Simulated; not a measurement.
A run of the program:

Contents of input:

```
crystal:
  lattice:
    - [5.0605222284, 0.0, 0.0]
    - [-2.5302611142, 4.3825408062, 0.0]
    - [0.0, 0.0, 5.54135331]
  atoms:
    - { symbol: Si, position: [0.5, 0.0, 0.0] }
    - { symbol: Si, position: [0.5, 0.5, 0.6666666667] }
    - { symbol: Si, position: [0.0, 0.5, 0.3333333333] }
    - { symbol: O, position: [0.20860537, 0.79139463, 0.1666666667] }
    - { symbol: O, position: [0.20860537, 0.41721074, 0.5] }
    - { symbol: O, position: [0.41721074, 0.20860537, 0.8333333333] }
    - { symbol: O, position: [0.79139463, 0.20860537, 0.1666666667] }
    - { symbol: O, position: [0.79139463, 0.58278926, 0.5] }
    - { symbol: O, position: [0.58278926, 0.79139463, 0.8333333333] }
hamiltonian:
  xc: pbe0
  pseudopotentials: { kind: paw }
kpoints:
  mp_grid: { grid: [4, 4, 4] }
scf:
  occupations: { method: fermi_dirac, width: 0.05 }
output:
  forces: true
  stress: true
  eigenvalues: true
```

Hardware: 1 × NVIDIA H100 80GB HBM3 with 2 threads of AMD EPYC 7R13 Processor (Zen 3) (shared host).

Q: How long does it take, and how much memory?

A: Run time: 20 s on 1 × NVIDIA H100 80GB HBM3 with 2 threads of AMD EPYC 7R13 Processor (Zen 3), with other jobs on the host, peak memory 2.2 GiB. Counts: scf iterations 13, plane waves 2449, k points 12, bands 33.
